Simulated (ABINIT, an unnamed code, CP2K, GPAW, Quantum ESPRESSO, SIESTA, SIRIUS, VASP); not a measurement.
AlSn: 8 runs at one level of theory

```xyz
2
Lattice="4.1981 0.0000 0.0000 -2.0991 3.6357 0.0000 0.0000 0.0000 3.3068" Properties=species:S:1:pos:R:3 pbc="T T T"
Sn    0.0049    2.4017    1.6397
Al    0.0147    0.0155   -0.0180
```

The cell comes from a database or a generator and needn't be the stable form of this composition.

Atoms were shifted at random by some hundredths of an Å from the given cell, which wasn't relaxed again for these runs.

Alike in all runs: task single point; functional PBEsol; k mesh 7 × 7 × 8; occupations fermi-dirac, width 0.05 eV; no spin polarisation; no spin-orbit coupling. Pressure is positive in compression and, in plane waves, holds the error of the finite cutoff.

```
                                                                                      program and potentials  plane-wave cutoff (eV)                                                                            notes  pressure (GPa)  largest force (eV/Å)  energy over the undisturbed cell (meV/atom)
SIESTA, files PseudoDojo sr-pbesol-0.4.1-standard, DZP (energy shift 0.003 Ry; two zetas on semicore shells)                       -                           atomic basis; 8.5 valence electrons an atom on average           -1.52                 0.150                                         1.42
                                                             ABINIT, PseudoDojo NC SR PBEsol v0.4.1 standard                     980                                         8.5 valence electrons an atom on average           -1.77                 0.144                                         1.37
                                                                        VASP, PBE PAW files Al, Sn_d, 520 eV                     520                potentials made for PBE; 8.5 valence electrons an atom on average           -1.81                 0.143                                            -
                                                                           Quantum ESPRESSO, GBRV 1.5 PBEsol                     925                                         8.5 valence electrons an atom on average           -1.96                 0.143                                         1.36
                                                             unnamed, all-electron LAPW, scalar-relativistic                       -                                                                                -           -1.77                 0.143                                            -
                                                           GPAW, PAW data sets generated for this functional                     600                                         8.5 valence electrons an atom on average           -1.88                 0.143                                         1.36
                                 CP2K, POTENTIAL_UZH Sn GTH-PBE-q4, Al GTH-PBE-q3; TZVP-MOLOPT-PBE-GTH basis                       -  atomic basis; potentials made for PBE; 3.5 valence electrons an atom on average            0.55                 0.156                                            -
                                              SIRIUS, PseudoDojo 0.4.1 PBEsol standard (scalar relativistic)                     983                                         8.5 valence electrons an atom on average           -1.77                 0.144                                            -
```

Force on atom 1 (Sn), eV/Å:

```csv
program and potentials,x,y,z
"SIESTA, files PseudoDojo sr-pbesol-0.4.1-standard, DZP (energy shift 0.003 Ry; two zetas on semicore shells)",0.034,0.146,-0.007
"ABINIT, PseudoDojo NC SR PBEsol v0.4.1 standard",0.033,0.140,-0.007
"VASP, PBE PAW files Al, Sn_d, 520 eV",0.032,0.139,-0.007
"Quantum ESPRESSO, GBRV 1.5 PBEsol",0.032,0.139,-0.007
"unnamed code, all-electron LAPW, scalar-relativistic",0.032,0.139,-0.007
"GPAW, PAW data sets generated for this functional",0.032,0.139,-0.007
"CP2K, POTENTIAL_UZH Sn GTH-PBE-q4, Al GTH-PBE-q3; TZVP-MOLOPT-PBE-GTH basis",0.036,0.152,-0.008
"SIRIUS, PseudoDojo 0.4.1 PBEsol standard (scalar relativistic)",0.033,0.140,-0.007
```

The pressure spans -1.96 (Quantum ESPRESSO, GBRV 1.5 PBEsol) to 0.55 GPa (CP2K, POTENTIAL_UZH Sn GTH-PBE-q4, Al GTH-PBE-q3; TZVP-MOLOPT-PBE-GTH basis), with all-electron results at -1.77. The pressure on the cell as given of CP2K, POTENTIAL_UZH Sn GTH-PBE-q4, Al GTH-PBE-q3; TZVP-MOLOPT-PBE-GTH basis lies far from the others; the cause wasn't traced. Rows in atomic bases carry the error of their basis and grid, which can be large.

Differences between rows come from potentials, basis sets and numerical settings, since the functional is the same but for its coding. Runs on potential files found faulty are left out.

Run times:

|  | SIESTA | ABINIT | VASP | Quantum ESPRESSO | unnamed code | GPAW | CP2K | SIRIUS |
| --- | --- | --- | --- | --- | --- | --- | --- | --- |
| wall time | – | – | – | – | 45 s | – | – | – |
| run on | 1 thread | 1 thread | 1 core | 2 cores (one MPI rank each) | 1 thread | 1 thread | 1 thread | 1 thread |
| processor | Arm Neoverse V1 | Arm Neoverse V1 | Intel Xeon Platinum 8375C (Ice Lake) | Arm Neoverse V2 | Arm Neoverse V2 | Arm Neoverse V2 | Arm Neoverse V1 | AMD EPYC 9R45 (Zen 5) |
| launch command | `siesta AlSn.fdf > AlSn.out 2>&1` | `abinit run.abi > log 2>&1` | `mpirun -np 1 vasp_std > vasp.out` | `OMP_NUM_THREADS=1 mpirun -n 2 pw.x -nk 2 -in pw.in > pw.out` | `dft run input.yaml --threads 1 --pin off --max-ram 3072MiB --backend cpu --events-out ev --progress --plain --runs-dir out` | `gpaw-setup -f PBEsol Al Sn; OMP_NUM_THREADS=1 python run.py` | `OMP_NUM_THREADS=1 cp2k.psmp -i alsn_scf.inp -o alsn_scf.out` | several commands |

Each time is that of a single run on a host shared with other jobs, which can slow it. A run may also have computed things that aren't shown. The unnamed code was a development build. Quantum ESPRESSO was version 7.5.
